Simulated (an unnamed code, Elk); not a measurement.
# Deep levels in CuCl

```xyz
2
Lattice="0.0000 2.7101 2.7101 2.7101 0.0000 2.7101 2.7101 2.7101 0.0000" Properties=species:S:1:pos:R:3 pbc="T T T"
Cu    0.0000    0.0000    0.0000
Cl    4.0652    4.0652    4.0652
```

Atom numbers follow the list: Cu1, Cl2.

The conventional cell has a = 5.420 Å, b = 5.420 Å, c = 5.420 Å, α = 90.00°, β = 90.00°, γ = 90.00°. Cu (atom 1) has 4 Cl at 2.35 Å as nearest neighbours. Cl (atom 2) is surrounded by 4 Cu at 2.35 Å.

The cell is COD entry 9013925, as deposited and not checked against the literature; nothing was relaxed.

All numbers below come from Elk 11.2.3 with local patches, DFT, PBE, all-electron APW+lo, Dirac cores, scalar-relativistic bands.

Settings: a Γ-centred 11×11×11 k mesh, Fermi–Dirac smearing of 0.0544 eV, R·Kmax = 8 on the mean sphere radius, lmax = 10, no spin polarisation; local orbitals for empty d or f shells were added to the species files; the unnamed code's LAPW agrees with Elk's plain run of this crystal within 0.15 eV in the gap (where the two part, Elk's levels and gaps are left out).

Levels are Kohn–Sham eigenvalues in eV below the valence-band top. Cores are solved by the Dirac equation on point nuclei, without Breit or QED terms; the bands are scalar-relativistic. These are initial-state values: measured binding energies are usually larger (except deep s levels of the heaviest atoms), while splittings and shifts carry over better.

Cu1 (sphere radius 2.12 bohr, 27.61 e inside): 1s 8845.4, 2s 1058.57, 2p1/2 926.86, 2p3/2 906.36, 3s 111.05
Cl2 (sphere radius 1.95 bohr, 14.91 e inside): 1s 2746.1, 2s 247.70, 2p1/2 187.76, 2p3/2 186.07

Problem. What are the spin–orbit splittings of the core shells of Cu1?

Solution. 2p 20.5 eV.

Shifts from these values (positive: deeper below the valence-band top) under changes of the run:

```csv
change,Cu1 1s (eV),Cu1 3s (eV),Cl2 1s (eV),Cl2 2p3/2 (eV)
volume scaled by 0.94,+0.17,+0.20,+0.13,+0.14
volume scaled by 0.98,+0.05,+0.06,+0.04,+0.05
volume scaled by 1.01,-0.02,-0.03,-0.02,-0.02
volume scaled by 1.04,-0.10,-0.11,-0.08,-0.09
volume scaled by 0.96,+0.11,+0.13,+0.09,+0.10
volume scaled by 0.99,+0.03,+0.03,+0.02,+0.02
volume scaled by 1.02,-0.05,-0.06,-0.04,-0.05
volume scaled by 1.06,-0.14,-0.16,-0.13,-0.13
```

Wall time with 2 atoms in the input: unnamed code, 48 s on one thread (processor not recorded). Time covers all that its run computed. Some hosts were shared, and the unnamed code was a development build.
